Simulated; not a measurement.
# Ca2HN: Ca-43 NMR of the central transition

Cell: a Materials Project structure (computed, not necessarily an observed phase), taken as it stands.

```cif
data_Ca2HN
_symmetry_space_group_name_H-M 'Fd-3m:1'
_symmetry_Int_Tables_number 227
_cell_length_a 10.0882
_cell_length_b 10.0882
_cell_length_c 10.0882
_cell_angle_alpha 90.000
_cell_angle_beta 90.000
_cell_angle_gamma 90.000
loop_
_atom_site_label
_atom_site_type_symbol
_atom_site_symmetry_multiplicity
_atom_site_Wyckoff_symbol
_atom_site_fract_x
_atom_site_fract_y
_atom_site_fract_z
Ca Ca 32 e 0.6130 0.8870 0.1130
H H 16 c 0.6250 0.6250 0.1250
N N 16 d 0.1250 0.1250 0.6250
```

One atom of each set is listed; the run and its k-mesh use a cell of 16 atoms with edges of 7.13, 7.13, 7.13 Å.

All values are calculated (DFT, PBE, plane waves and PAW, scalar-relativistic, 420 eV cutoff, Γ-centred 5×5×5 k-points, Fermi–Dirac smearing 0.05 eV), not measured.

Ca-43 has I = 7/2 and Q = -40.80 mb (Pyykkö 2018); at 14.1 T its Larmor frequency is ν₀ = 40.5 MHz. Only the quadrupole interaction is simulated: positions count from each site's isotropic chemical shift, and J coupling is left out, as are shift anisotropy and dipolar coupling, which fast spinning averages.

Simulated pattern of one Ca site (fast magic-angle spinning, Gaussian broadening 0.04 kHz):

```csv
offset (kHz),height
-1.225,0
-1.177,4
-1.128,6
-1.080,6
-1.032,6
-0.983,6
-0.935,7
-0.887,7
-0.838,7
-0.790,10
-0.742,76
-0.693,74
-0.645,53
-0.597,47
-0.548,44
-0.500,43
-0.452,43
-0.403,44
-0.355,47
-0.307,53
-0.258,64
-0.210,100
-0.162,83
-0.113,2
```

(1) Which |C_Q| and η does the pattern imply?

Answers

(1) The pattern spans 1.01 kHz before broadening and its centre of gravity is at -0.474 kHz, which fixes P_Q; the places of the horns and steps fix η. That gives P_Q = 2.74 MHz, |C_Q| = 2.74 MHz and η = 0.00. The sign of C_Q can't be read from the pattern.

An axis of threefold or higher order runs through Ca, so V_zz lies along it and η is zero.

The run took 15 s of wall time (15 s of CPU time) and 0.54 GiB at its peak, on 1 thread of Arm Neoverse V1 (aarch64; 8 cores open to the job, memory cap 2.5 GiB, no GPU), a shared host with a load of 0.3 a core.
